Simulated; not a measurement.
Starting structure of a cell relaxation (symmetry kept):

```cif
data_structure
_symmetry_space_group_name_H-M 'Immm'
_symmetry_Int_Tables_number 71
_cell_length_a 3.1800
_cell_length_b 4.5500
_cell_length_c 7.0700
_cell_angle_alpha 90.000
_cell_angle_beta 90.000
_cell_angle_gamma 90.000
_cell_volume 102.30
loop_
_atom_site_label
_atom_site_type_symbol
_atom_site_symmetry_multiplicity
_atom_site_Wyckoff_symbol
_atom_site_fract_x
_atom_site_fract_y
_atom_site_fract_z
_atom_site_occupancy
Ni1 Ni 2 a 0.00000 0.00000 0.00000 1
B1 B 4 h 0.50000 0.70000 0.00000 1
Mo1 Mo 4 j 0.00000 0.50000 0.80000 1
```

Theory: DFT PBE, scalar-relativistic, plane waves, PAW.

Cutoff 420 eV; k points 14×14×14 on the computed 5-atom cell (Γ-centred); Gaussian smearing, width 0.10 eV; no spin polarisation.

Q: What does it relax to?

A: The volume goes up by 0.13 Å³/atom to 10.36 Å³/atom, and the energy falls by 1.9 meV/atom. Final structure:
```
Ni B Mo
1.0
    -1.59471    2.28360    3.55647
     1.59471   -2.28360    3.55647
     1.59471    2.28360   -3.55647
Ni B Mo
1 2 2
Direct
  0.00000 0.00000 0.00000
  0.70155 0.50000 0.20155
  0.29845 0.50000 0.79845
  0.30079 0.80079 0.50000
  0.69921 0.19921 0.50000
```

Spin polarisation was left out, and a magnetic state may lie lower.

Timing: the PBE cell relaxation behind this (5 atoms in its input) took 4.7 min on one thread (processor not recorded). The program was a development build.
